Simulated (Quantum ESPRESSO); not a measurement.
**TaTi under changes of volume**

One of the cells (17.573 Å³/atom); the others are scaled copies at fixed shape and fractional positions:

```xyz
2
Lattice="1.6329 -2.2975 0.0000 1.6329 2.2975 0.0000 0.0000 0.0000 4.6841" Properties=species:S:1:pos:R:3 pbc="T T T"
Ta    0.0000    0.0000    0.0000
Ti    1.6329    0.0000    2.3421
```

The cell comes from a database or a generator and needn't be the stable form of this composition.

| Item | Value |
| --- | --- |
| Program | Quantum ESPRESSO 7.5 |
| Functional | LDA |
| Potentials or basis | GBRV 1.5 LDA |
| Cutoff | 762 eV |
| Density cutoff | 6095 eV |
| k mesh | 10 × 10 × 6 |
| Occupations | fermi-dirac, width 0.05 eV |
| Spin | no spin polarisation |

| volume (Å³/atom) | energy over the lowest point (meV/atom) | pressure (GPa) |
| --- | --- | --- |
| 16.518 | 0.00 | 0.0 |
| 16.870 | 3.82 | -3.3 |
| 17.221 | 14.60 | -6.4 |
| 17.573 | ? | ? |
| 17.924 | 54.54 | -11.7 |
| 18.276 | 82.66 | -14.0 |
| 18.627 | 115.58 | -16.1 |

Question: What does the run at 17.573 Å³/atom give?

Answer: Energy over the lowest point 31.70 meV/atom; pressure -9.1 GPa.

Worked out: A Birch-Murnaghan fit of order 3 (a polynomial in V^(-2/3)) to the other rows has its minimum at 16.51 Å³/atom, just outside them, with B0 = V·E''(V) = 163 GPa and B' = 3.3 at fixed shape and positions, which overstates the stiffness. It gives 31.70 meV/atom at 17.573 Å³/atom, against the run's 31.70, and -dE/dV = -9.1 GPa, against -9.1.

Energies are extrapolated to zero smearing.

Cost: 7 timed runs behind this (LDA single point; inputs of 2 atoms) took 19 to 46 s of wall time each (median 20 s), on 2 MPI ranks of AMD EPYC 9R45 (Zen 5). Launch command: `OMP_NUM_THREADS=1 mpirun -n 2 pw.x -nk 2 -in pw.in > pw.out`. The hosts were shared with other jobs.
